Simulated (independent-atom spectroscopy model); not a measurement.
Microprobe k-ratios of TiBrO

Material: TiBrO, density 4.241 g/cm³ (from a cell in the Crystallography Open Database). Simulated microprobe data: single-scattering Monte Carlo (8000 tracks, Dirac elastic cross sections, Joy-Luo stopping), k-ratios against notional pure-element standards, absorption on the way out, no fluorescence or Coster-Kronig feeding. H to Be give no line. Absorption of lines under 1 keV comes from tables that are poor there, so their k-ratios are uncertain by tens of per cent; lines near an edge of the matrix are ill-defined too.

Beam 10 keV at normal incidence, take-off angle 52.5°.

| line | mass share (%) | k-ratio | k / mass fraction | escaping fraction | mean depth (nm) |
| --- | --- | --- | --- | --- | --- |
| Ti Kα | 33.3 | 0.337 | 1.01 | 0.98 | 150 |
| Br Lα | 55.6 | 0.492 | 0.89 | 0.85 | 210 |
| O Kα | 11.1 | 0.0521 | 0.47 | 0.31 | 230 |

Run: 0.56 s of CPU time on 1 thread of Intel(R) Xeon(R) Processor @ 2.60GHz (shared host), peak memory 0.87 GiB. The time includes the standards where they had not yet been cached.
